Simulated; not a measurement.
# Bands of KScO2

```xyz
4
Lattice="1.6106 0.9299 6.1078 -1.6106 0.9299 6.1078 0.0000 -1.8598 6.1078" Properties=species:S:1:pos:R:3 pbc="T T T"
K     0.0000    0.0000    0.0000
Sc    0.0000    0.0000    9.1617
O     0.0000    0.0000   14.1792
O     0.0000    0.0000    4.1442
```

Atoms are numbered in the order listed.

Structure from Materials Project entry mp-8188 (possibly hypothetical), not relaxed further.

Level of theory: DFT, LDA, all-electron LAPW, scalar-relativistic.

The runs use a Γ-centred 11×11×11 k mesh, Fermi–Dirac smearing of 0.02 eV, basis error target 0.5 meV/atom, no spin polarisation.

Points in fractions of the reciprocal vectors of this cell: Γ (0, 0, 0), T (0.5, 0.5, 0.5), H2 (0.818, 0.182, 0.5), H0 (0.5, -0.182, 0.182), L (0.5, 0, 0), S0 (0.341, -0.341, 0), S2 (0.659, 0, 0.341), F (0.5, 0, 0.5). The path joins them by straight lines in the order Γ–T–H2–H0–L–Γ–S0–S2–F; legs that retrace an earlier one aren't tabulated. Energies are in eV from the top of the valence band.

(1) Is there a gap, and where are the band edges?

(2) List the levels between -8 and 6 eV at the symmetry points.

## Answers

(1) 3.51 eV, indirect from Γ to F (0.5, 0, 0.5).

(2) 
Γ: -3.00, -1.96 (×2), -0.24, 0.00 (×2), 4.46, 4.86 (×2), 5.26
T: -2.49, -1.91 (×2), -1.04, -0.08 (×2), 4.90 (×2), 5.08, 5.31
H2: -2.40, -2.18, -2.06, -1.14 (×2), -0.93, 4.67, 5.53, 5.69
H0: -2.40, -2.18, -2.06, -1.14 (×2), -0.93, 4.67, 5.53, 5.69
L: -2.94, -2.15, -1.51, -1.15, -0.95, -0.77, 4.19, 5.42, 5.80
S0: -2.41, -2.12, -2.11, -1.16, -1.15, -0.91, 4.68, 5.58, 5.65
S2: -2.41, -2.12, -2.11, -1.16, -1.15, -0.91, 4.68, 5.58, 5.65
F: -3.30, -1.76, -1.62, -1.57, -0.64, -0.48, 3.51, 5.71

The run behind this (4 atoms in its input) took 1.8 min on one thread (processor not recorded). The program was a development build.
